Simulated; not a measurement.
## VO2F — electric field gradients

The cell is a Materials Project structure (computed, not necessarily an observed phase), taken as it stands.

Space group Pnma (No. 62); a = 12.8426, b = 3.5680, c = 4.2381 Å.

```csv
site,Wyckoff,site symmetry,x,y,z
V,4c,.m.,0.0909,0.2500,0.1090
O5,4c,.m.,0.0611,0.7500,0.0035
O6,4c,.m.,0.0917,0.2500,0.4847
F,4c,.m.,0.2217,0.2500,0.0024
```

One atom of each set is listed.

Method: Kohn–Sham DFT, r2SCAN, plane waves and PAW, scalar-relativistic, 500 eV cutoff, Γ-centred 2×6×5 k-points, Fermi–Dirac smearing 0.02 eV.

Conventions: |V_zz| ≥ |V_yy| ≥ |V_xx|, η = (V_xx − V_yy)/V_zz, C_Q = eQV_zz/h.

V-51: I = 7/2, Q = -52.00 mb; 17O: I = 5/2, Q = -25.58 mb. Quadrupole moments are those of Pyykkö's year-2017 table.

**Question.** What field gradients does the calculation give at each kind of site?

**Answer.** 

| site | atoms | first shell | V_zz (10²¹ V/m²) | η | C_Q (MHz) |
| --- | --- | --- | --- | --- | --- |
| V | 4 | 4 O at 1.59–2.01 Å, 1 F at 1.74 Å | -1.15 | 0.52 | 1.44 |
| O5 | 4 | 3 V at 1.88–2.01 Å | -5.74 | 0.73 | 3.55 |
| O6 | 4 | 1 V at 1.59 Å | 1.00 | 0.48 | -0.620 |
| F | 4 | 1 V at 1.74 Å | -7.25 | 0.88 | – |

F has no stable isotope with a ground-state quadrupole moment in the table, so no C_Q is given.

At this cell the principal stresses reach 5 GPa in size with r2SCAN, which can matter for small gradients. The largest force is 1.1 eV/Å, so the atoms aren't at the calculated equilibrium and relaxing them would move these values.

A run of the calculation behind this (16 atoms in its input) took 72 s of wall time on one thread of Arm Neoverse V2. The command was `dft run input.yaml --threads 1 --pin off --max-ram 2560MiB --backend cpu --events-out ev --progress --plain --runs-dir out`. The host was shared, and the program was a development build.
